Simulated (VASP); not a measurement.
Input of a VASP 6.6.1 run:

POSCAR

```
CaHCl
1.0
    3.8000338100      0.0000000000      0.0000000000
    0.0000000000      3.8000338100      0.0000000000
    0.0000000000      0.0000000000      6.7701978700
Ca H Cl
2 2 2
Direct
    0.0000000000      0.5000000000      0.1460000000
    0.5000000000      0.0000000000      0.8540000000
    0.0000000000      0.0000000000      0.0000000000
    0.5000000000      0.5000000000      0.0000000000
    0.0000000000      0.5000000000      0.6950000000
    0.5000000000      0.0000000000      0.3050000000
```

Contents of INCAR.step1:

```
ALGO = Normal
EDIFF = 1E-4
ENCUT = 520
GGA = PE
ISMEAR = 0
LASPH = T
LCHARG = F
LREAL = F
LWAVE = T
NBANDS = 27
NELM = 80
PREC = Accurate
SIGMA = 0.0239
```

File INCAR.step2:

```
ALGO = Normal
EDIFF = 1E-6
ENCUT = 520
ISIF = 2
ISMEAR = 0
ISTART = 1
LASPH = T
LCHARG = F
LMIXTAU = T
LREAL = F
LWAVE = F
METAGGA = R2SCAN
NBANDS = 27
NELM = 80
PREC = Accurate
SIGMA = 0.0239
```

KPOINTS

```
k-points
0
Gamma
  7 7 4
```

Potentials or basis: VASP PAW PBE potentials, release 64 (Ca_sv, H, Cl).

The run is started by

```sh
$ cat potpaw_PBE.64/Ca_sv/POTCAR potpaw_PBE.64/H/POTCAR potpaw_PBE.64/Cl/POTCAR > POTCAR
$ cp INCAR.step1 INCAR
$ mpirun -np 1 vasp_std > vasp.out
$ cp INCAR.step2 INCAR
$ mpirun -np 1 vasp_std > vasp.out
```

Estimate the pressure.

5.8 GPa.

What does it give for the band gap on the k mesh?

4.80 eV, direct.

Stress tensor (GPa, compression positive):
```
5.15 0.00 0.00
0.00 5.15 0.00
0.00 0.00 7.19
```

Caveat: the PAW data sets were made with another functional, which shifts forces and pressure a little; an odd mesh through Γ misses points on the zone boundary, where band edges often lie.

Cost: the r2SCAN single point behind this (6 atoms in its input) needed 2.7 min (wall time) on one MPI rank of Intel Xeon Platinum 8488C (Sapphire Rapids). The host was shared with other jobs, which can slow a run.
